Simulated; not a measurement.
KFe$_{2}$Se$_{2}$ (space group I4/mmm) relaxed with several functionals (plane waves to 420 eV, scalar-relativistic PAW, no spin-orbit coupling, symmetry kept). The database cell has 21.34 Å³/atom; its temperature or method isn't stated, so the comparison with it is no error of the functional. Collinear spin.

```tsv
functional	conventional cell	V (Å³/atom)	against the database cell (%)	gap on mesh (eV)	largest moment (μB)
PBE	a = 3.755 Å, b = 3.755 Å, c = 14.951 Å, α = 90.00°, β = 90.00°, γ = 90.00°	21.09	-1.2	0.00	2.81
LDA	a = 3.630 Å, b = 3.630 Å, c = 14.221 Å, α = 90.00°, β = 90.00°, γ = 90.00°	18.74	-12.2	0.00	2.42
PBE+D3(BJ)	a = 3.696 Å, b = 3.696 Å, c = 14.621 Å, α = 90.00°, β = 90.00°, γ = 90.00°	19.97	-6.4	0.00	2.76
```

Moments started parallel, and an antiferromagnetic order may lie lower.

Cost: 3 of the runs behind this (inputs of 5 atoms) took 5.7 to 15 min of wall time each, on one thread of Arm Neoverse V1 (where recorded). Some hosts were shared, so the times are rough. The program was a development build.
